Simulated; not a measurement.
Si (R-3), rigid cleavage

Level of theory: DFT r2SCAN, scalar-relativistic, plane waves, PAW. The runs took a 500 eV cutoff, a Γ-centred 7×7×4 mesh and Gaussian smearing (0.15 eV). No spin polarisation. Energies are free energies at this smearing, counted from the undisturbed cell; pressure is positive in compression.

Reference structure (relaxed at this level; this form isn't the usual structure):

```
Si
1.0
     4.71552   -2.72251   -1.88873
     0.00000    0.00000   -5.66618
     4.71552    8.16753    0.00000
Si
16
Direct
  0.05274 0.23313 0.12463
  0.55274 0.73313 0.62463
  0.94726 0.76687 0.62607
  0.44726 0.26687 0.12607
  0.50000 0.78758 0.37535
  0.00000 0.28758 0.87535
  0.65244 0.86514 0.02636
  0.15244 0.36514 0.52636
  0.90030 0.11585 0.47362
  0.40030 0.61585 0.97362
  0.34756 0.13486 0.72434
  0.84756 0.63486 0.22434
  0.50000 0.21242 0.37535
  0.00000 0.71242 0.87535
  0.09970 0.88415 0.27708
  0.59970 0.38415 0.77708
```

The cut lies on the cell's a–b face, a (1 1 0) plane (indices in the standard cell, whose axes needn't be the Cartesian ones shown) of area 30.85 Å², between layers 0.50 Å apart. Vector c is lengthened by d along the normal with the atoms' Cartesian places fixed: one unrelaxed cut a cell.

```tsv
d (Å)	energy (J/m²)
0.00	0.00
0.50	0.75
1.00	2.08
2.00	3.68
3.00	4.04
```

Task: Predict the traction dE/dd (GPa) at each point.

Result:
```tsv
d (Å)	traction dE/dd (GPa)
0.00	0.0
0.50	24.6
1.00	25.5
2.00	7.5
3.00	1.3
```

Cost: 5 runs of about 28 core-minutes in all, on Arm Neoverse V1 (shared hosts).